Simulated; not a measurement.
## Zr on a Mg site in LaMg2Pd

Level of theory: r2SCAN, no spin polarisation, scalar-relativistic; plane waves to 500 eV (PAW set soft_2), k-mesh 3×3×2 shifted by half a step.

The relaxed host crystal (no gap at this level of theory):

```xyz
8
Lattice="2.1769 -5.2458 0.0000 2.1769 5.2458 0.0000 0.0000 0.0000 8.3218" Properties=species:S:1:pos:R:3 pbc="T T T"
La    2.1769    0.6274    6.2414
La    2.1769   -0.6274    2.0805
Mg    2.1769    3.6264    7.8678
Mg    2.1769   -3.6264    0.4541
Mg    2.1769   -3.6264    3.7069
Mg    2.1769    3.6264    4.6150
Pd    2.1769   -2.3332    6.2414
Pd    2.1769    2.3332    2.0805
```

Supercell of 32 atoms, rows of the matrix [[2,2,0],[-1,-1,1],[1,-1,0]] times the cell vectors; Zr on a Mg site at (0.154, 0.846, 0.945) in fractions of the cell above. Atoms are relaxed at the host's cell, from a start shaken by 0.05 Å near the defect.

Distances from the Zr atom (Å), by shell of the perfect crystal:

```csv
shell,perfect crystal,"relaxed, charge 0"
3 Pd,2.82 (2.81 to 2.85),2.73 (2.72 to 2.76)
2 Mg,3.10,3.15
1 Mg,3.25,3.21
1 Mg,3.36,3.37
```

```
charge  gap of the cell on the mesh (eV)
     0                              0.00
```

Formation energy of the neutral defect: 0.99 eV, taking atoms from and to the elements' standard states (no corrections for gases), so it belongs to those chemical potentials alone.

Relaxed cell at charge 0:

```
LaMg2Pd Zr_Mg charge 0
1.0
     8.7076    0.0000    0.0000
    -4.3538    0.0000    8.3218
     0.0000  -10.4915    0.0000
La Zr Mg Pd
8 1 15 8
Direct
  0.6222 0.7451 0.9439
  0.8785 0.7513 0.4382
  0.1268 0.7543 0.9424
  0.3718 0.7510 0.4382
  0.3788 0.2588 0.0595
  0.6155 0.2439 0.5569
  0.8750 0.2509 0.0602
  0.1279 0.2441 0.5569
  0.7192 0.9390 0.6596
  0.9728 0.9470 0.1542
  0.2228 0.9462 0.6556
  0.4734 0.9469 0.1542
  0.2772 0.0550 0.3409
  0.5238 0.0583 0.8499
  0.7755 0.0518 0.3509
  0.0339 0.0584 0.8500
  0.4726 0.4457 0.3438
  0.7271 0.4462 0.8435
  0.9704 0.4417 0.3473
  0.2187 0.4465 0.8433
  0.5261 0.5527 0.6541
  0.7812 0.5564 0.1549
  0.0239 0.5488 0.6523
  0.2745 0.5564 0.1551
  0.6234 0.7476 0.2206
  0.8777 0.7582 0.7224
  0.1239 0.7484 0.2233
  0.3799 0.7582 0.7223
  0.3777 0.2558 0.7805
  0.6248 0.2505 0.2751
  0.8691 0.2389 0.7721
  0.1252 0.2507 0.2752
```

Caveats: small supercell, so energies and levels can be off by tenths of an eV; one random start near the defect, so other minima are possible.

Wall-clock times, where recorded: r2SCAN single point (32 atoms), 13 s; r2SCAN cell relaxation (8 atoms), 40 s; r2SCAN relaxation (32 atoms), 3.2 min. They ran on 8 threads of Intel Xeon Platinum 8488C (Sapphire Rapids). Launch command: `dft run input.yaml --threads 8 --pin off --max-ram 14336MiB --backend cpu --events-out ev --progress --plain --runs-dir out`. Each time covers all that its run computed. The machines were shared with other jobs. The program was a development build.
